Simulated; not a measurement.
# Te2Pd: a single-point run

Aim: a sound single-point run of Te2Pd. The structure is shown as the input types it.

The COD entry's cell or inner coordinates are ideal or old and differ from later refinements, so a difference from it is no clean test against experiment.

Method: density functional or hybrid calculation with the settings of its input, plane waves (as first typed).

### 1 Starting point

Symmetry: P-3m1, No. 164, trigonal system. Conventional cell: a = 4.054 Å, b = 4.054 Å, c = 5.183 Å, α = 90.00°, β = 90.00°, γ = 120.00°. Te (site symmetry 3m) has 3 Pd at 2.71 Å as nearest neighbours. Pd (site symmetry -3m) is surrounded by 6 Te at 2.71 Å.

As a file:

```cif
data_structure
_symmetry_space_group_name_H-M 'P 1'
_symmetry_Int_Tables_number 1
_cell_length_a 4.0536
_cell_length_b 4.0536
_cell_length_c 5.1831
_cell_angle_alpha 90.000
_cell_angle_beta 90.000
_cell_angle_gamma 120.000
_cell_volume 73.76
loop_
_atom_site_label
_atom_site_type_symbol
_atom_site_fract_x
_atom_site_fract_y
_atom_site_fract_z
_atom_site_occupancy
Te1 Te 0.33333 0.66667 0.26316 1
Te2 Te 0.66667 0.33333 0.73684 1
Pd1 Pd 0.00000 0.00000 0.00000 1
```

### 2 Input and run

input.yaml

```yaml
crystal:
  lattice:
    - [4.0536264059, 0.0, 0.0]
    - [-2.0268132029, 3.510543445, 0.0]
    - [0.0, 0.0, 5.1831205209]
  atoms:
    - { symbol: Te, position: [0.3333333333, 0.6666666667, 0.2631558231] }
    - { symbol: Te, position: [0.6666666667, 0.3333333333, 0.7368441769] }
    - { symbol: Pd, position: [0.0, 0.0, 0.0] }
kpoints:
  mp_grid: { grid: [6, 6, 4] }
hamiltonian:
  xc: r2scan
scf:
  occupations: { method: fermi_dirac, width: 0.02 }
  n_extra_bands: 4
  convergence: { dr2_threshold: 1.0 }
  max_iter: 88
output:
  forces: true
  stress: true
  eigenvalues: true
```

The run is started by

```bash
dft run input.yaml --threads 4 --pin off --max-ram 3686MiB --backend cpu --events-out ev --progress --plain --runs-dir out
```

Q: Will this input give a usable result? If not, why, and what should change?

This run ends as converged, with warnings (force scf threshold loose, stress scf threshold loose). Its log warns: «scf.convergence.dr2_threshold = 1e0 eV is looser than this run's default, which is 1e-7 eV or tighter. The error in the forces grows as the threshold's square root ...»

The threshold asked is loose, but the program put off the close and ended at dr2 = 5.6e-7, so little accuracy was lost here.

Run again and compare: delete scf.convergence.dr2_threshold (the default then holds).

Run times: of two timed runs behind this (inputs of 3 atoms), the shorter took 3.9 s of wall time and the longer 4.1 s, on 4 threads of Arm Neoverse N1. For example: r2SCAN single point, 3.9 s. The hosts were shared, and the program was a development build.
